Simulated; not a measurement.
**Zr₂Zn under pressure: fit and missing row**

Zr₂Zn, I4/mmm, a = 3.293 Å, c = 11.348 Å. The structure is a Materials Project entry; whether it is the stable form wasn't checked. The program: PBE, PAW, 420 eV, Γ-centred 18×18×18 mesh on 3 atoms, Gaussian smearing 0.10 eV; no spin polarisation. Cell and atoms are relaxed at each pressure, and no other structure is tried, so the rows at high pressure may lie past a change of phase.

```
V (Å³/atom) P (GPa)
          ?    15.01
     19.106     8.01
     19.931     3.01
     20.516     0.01
     21.207    -3.04
```

Problem. Take V0 = 20.516 Å³/atom, count pressures from its P0 = 0.01 GPa, fit the third-order Birch–Murnaghan form to the other rows, and predict the missing volume.

Solution. With the Eulerian strain f = ½[(V0/V)^(2/3) − 1] and y = (P − P0)/[3f(1 + 2f)^(5/2)], the form is the line y = B0 + 1.5 B0 (B0′ − 4) f. Rows (f, y): 0.02431, 97.4; 0.00974, 97.8; -0.01092, 98.4. Means f = 0.007710, y = 97.867; Σ(Δf)² = 0.0006268, ΣΔfΔy = -0.01782; the slope is their ratio. y = 98.09 − 28.43 f GPa, so B0 = 98.1 GPa and B0′ = 4 + 2 × (-28.43)/(3 × 98.09) = 3.81. P = 15.01 GPa is met at f = 0.04215 (y = 96.89), so V = V0 (1 + 2f)^(−3/2) = 18.171 Å³/atom. The run gave 18.171 Å³/atom, the same to the digits shown. The form still works here, 63 % of the fitted range beyond its end.

Timing: 5 of the runs behind this (inputs of 3 atoms) needed 43 s to 3.3 min of wall time each (median 1.9 min), on 1 to 4 threads of Intel Xeon at 2.3 GHz (where recorded). Of these: PBE cell relaxation, 43 s on 4 threads. Some hosts were shared, so the times are rough. The program was a development build.
